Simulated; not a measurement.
In2Te3 under changes of volume

One of the cells (38.702 Å³/atom); the others are scaled copies at fixed shape and fractional positions:

```xyz
5
Lattice="-2.2371 6.7068 3.2244 2.2371 -6.7068 3.2244 2.2371 6.7068 -3.2244" Properties=species:S:1:pos:R:3 pbc="T T T"
Te    0.0000    4.6619    0.1511
Te    0.0000    0.0000    6.2758
Te    0.0000    8.7517    0.1511
In    2.2371    4.5431   -1.6763
In    0.0000    2.1637    1.5480
```

The cell is a database's computed one.

```yaml
Program: an electronic-structure code
Functional: PBE
Potentials_or_basis: built-in PAW
Cutoff: "420 eV (not typed: the program's choice for these potentials)"
k_mesh: 7 × 7 × 7
Occupations: fermi-dirac, width 0.05 eV
Spin: no spin polarisation
```

| volume (Å³/atom) | energy over the lowest point (meV/atom) | pressure (GPa) | largest force (eV/Å) |
| --- | --- | --- | --- |
| 36.380 | 16.94 | 2.5 | 0.530 |
| 37.154 | 7.30 | 1.6 | 0.359 |
| 37.928 | 1.80 | 0.7 | 0.203 |
| 38.702 | 0.00 | 0.0 | 0.060 |
| 39.476 | 1.48 | -0.6 | 0.071 |
| 40.250 | 5.87 | -1.2 | 0.192 |
| 41.024 | ? | ? | ? |

Problem. What does the run at 41.024 Å³/atom give?

Solution. Energy over the lowest point 12.86 meV/atom; pressure -1.7 GPa; largest force 0.303 eV/Å.

Worked out: A Birch-Murnaghan fit of order 3 (a polynomial in V^(-2/3)) to the other rows has its minimum at 38.72 Å³/atom with B0 = V·E''(V) = 34 GPa and B' = 4.9 at fixed shape and positions, which overstates the stiffness. It gives 12.86 meV/atom at 41.024 Å³/atom, against the run's 12.86, and -dE/dV = -1.7 GPa, against -1.7.

Energies are extrapolated to zero smearing.

Timing: 7 timed runs behind this (PBE single point; inputs of 5 atoms) needed 35 to 56 s of wall time each (median 40 s), on 2 threads of Arm Neoverse N1. Launch command: `dft run input.yaml --threads 2 --pin off --max-ram 5120MiB --backend cpu --events-out ev --progress --plain --runs-dir out`. The hosts were shared with other jobs. The program was a development build.
